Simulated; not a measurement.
Write the native input for the program that does the following.

```
Task                                : band structure
Functional                          : PBE
Potentials or basis                 : built-in PAW
Cutoff                              : 420 eV (not typed: the program's choice for these potentials)
k mesh                              : 3 × 7 × 6
Occupations                         : fermi-dirac, width 0.05 eV
Spin                                : no spin polarisation
Path                                : [["G", "X", "S", "Y", "G", "Z", "U", "R", "T", "Z"], ["Y", "T"], ["U", "X"], ["S", "R"]]
Points for each segment of the path : 10
```

The system is SnS.

```xyz
8
Lattice="11.2000 0.0000 0.0000 0.0000 3.9870 0.0000 0.0000 0.0000 4.3340" Properties=species:S:1:pos:R:3 pbc="T T T"
Sn    9.8627    2.9903    3.8148
Sn    6.9373    0.9968    1.6478
Sn    4.2627    2.9903    2.6862
Sn    1.3373    0.9968    0.5192
S     1.6710    2.9903    2.2567
S     3.9290    0.9968    0.0897
S     7.2710    2.9903    4.2443
S     9.5290    0.9968    2.0773
```

The input as run:

input.yaml

```yaml
crystal:
  lattice:
    - [11.2, 0.0, 0.0]
    - [0.0, 3.987, 0.0]
    - [0.0, 0.0, 4.334]
  atoms:
    - { symbol: Sn, position: [0.8806, 0.75, 0.8802] }
    - { symbol: Sn, position: [0.6194, 0.25, 0.3802] }
    - { symbol: Sn, position: [0.3806, 0.75, 0.6198] }
    - { symbol: Sn, position: [0.1194, 0.25, 0.1198] }
    - { symbol: S, position: [0.1492, 0.75, 0.5207] }
    - { symbol: S, position: [0.3508, 0.25, 0.0207] }
    - { symbol: S, position: [0.6492, 0.75, 0.9793] }
    - { symbol: S, position: [0.8508, 0.25, 0.4793] }
hamiltonian:
  xc: pbe
  pseudopotentials: { kind: paw, core: small }
kpoints:
  mp_grid: { grid: [3, 7, 6] }
  band_path:
    path:
      - [[0.0, 0.0, 0.0], [0.0, 0.5, 0.0], [0.0, 0.5, 0.5], [0.0, 0.0, 0.5], [0.0, 0.0, 0.0], [0.5, 0.0, 0.0], [0.5, 0.5, 0.0], [0.5, 0.5, 0.5], [0.5, 0.0, 0.5], [0.5, 0.0, 0.0]]
      - [[0.0, 0.0, 0.5], [0.5, 0.0, 0.5]]
      - [[0.5, 0.5, 0.0], [0.0, 0.5, 0.0]]
      - [[0.0, 0.5, 0.5], [0.5, 0.5, 0.5]]
    npoints: 10
scf:
  occupations: { method: fermi_dirac, width: 0.05 }
  n_extra_bands: 20
output:
  forces: true
  stress: true
  eigenvalues: true
  fatbands: false
```

Potentials or basis: built-in PAW.

The run is started by

```sh
$ dft run input.yaml --threads 2 --pin off --max-ram 5120MiB --backend cpu --events-out ev --progress --plain --runs-dir out
```

Results of the run:

| Quantity | Value |
| --- | --- |
| Pressure | 2.3 GPa |
| Largest force | 0.129 eV/Å |
| Band gap on the k mesh | 0.95 eV, indirect (least direct gap 1.02 eV) |
| Band gap along the path | 0.80 eV, indirect (least direct gap 0.93 eV) |

Caveat: the k mesh misses the band edges, so the gap on the mesh is wider than the one along the path; spin-orbit coupling is left out, which moves the levels of the heavy elements.

Wall time 38 s on 2 threads of Arm Neoverse V1, with other jobs on the host, peak memory 0.86 GiB.
